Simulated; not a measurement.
# Relaxing ScAl

Level of theory: DFT PBE, scalar-relativistic, plane waves, PAW. Settings: 420 eV cutoff, 12×12×12 k-mesh, Gaussian smearing of 0.10 eV, no spin polarisation.

What was changed: biaxial strain in the a-b plane, c and atoms relaxed: +4.0 %.

Input:

```yaml
crystal:
  lattice:
    - [3.5142633922, 0.0, 0.0]
    - [0.0, 3.5142633922, 0.0]
    - [0.0, 0.0, 3.2980010296]
  atoms:
    - { symbol: Sc, position: [0.5, 0.5, 0.5] }
    - { symbol: Al, position: [0.0, 0.0, 0.0] }
basis:
  ecutwfc: 420
kpoints:
  mp_grid: { grid: [12, 12, 12] }
hamiltonian:
  xc: pbe
scf:
  occupations: { method: gaussian, width: 0.1 }
output:
  forces: true
  stress: true
  eigenvalues: true
relax:
  adjacent_minimum: "off"
  f_tol: 0.008
  max_steps: 40
  cell: { stress_tol: 0.05, fix: [a, b, gamma] }
```

F is the free energy. Steps run on the plane waves of an earlier cell, but the last one, and at times one on the way, on a freshly chosen basis, so a repeated geometry can differ a little in energy. The held parts of the cell keep their stress, so P needn't end at zero.

Steps:

```
step F − F(1) (eV) largest force component (eV/Å) V (Å³/atom) P (GPa)
   1         0.0000                           0.000       20.365    -3.62
   2        -0.0085                           0.000       19.818    -1.72
   3        -0.0086                           0.000       19.862    -1.89
   4        -0.0084                           0.000       19.862    -1.89
```

Relaxed structure:

```yaml
crystal:
  lattice:
    - [3.51426, 0.00000, 0.00000]
    - [0.00000, 3.51426, 0.00000]
    - [0.00000, 0.00000, 3.21656]
  atoms:
    - { symbol: Sc, position: [0.50000, 0.50000, 0.50000] }
    - { symbol: Al, position: [0.00000, 0.00000, 0.00000] }
```

The structure is tetragonal, space group P4/mmm (No. 123). The conventional cell has a = 3.514 Å, b = 3.514 Å, c = 3.217 Å, α = 90.00°, β = 90.00°, γ = 90.00°. Sc (site symmetry 4/mmm) is surrounded by 8 Al at 2.96 Å and 2 Sc at 3.22 Å. Al (site symmetry 4/mmm) has 8 Sc at 2.96 Å and 2 Al at 3.22 Å as nearest neighbours.

The run converged. The run took about 18 core-seconds.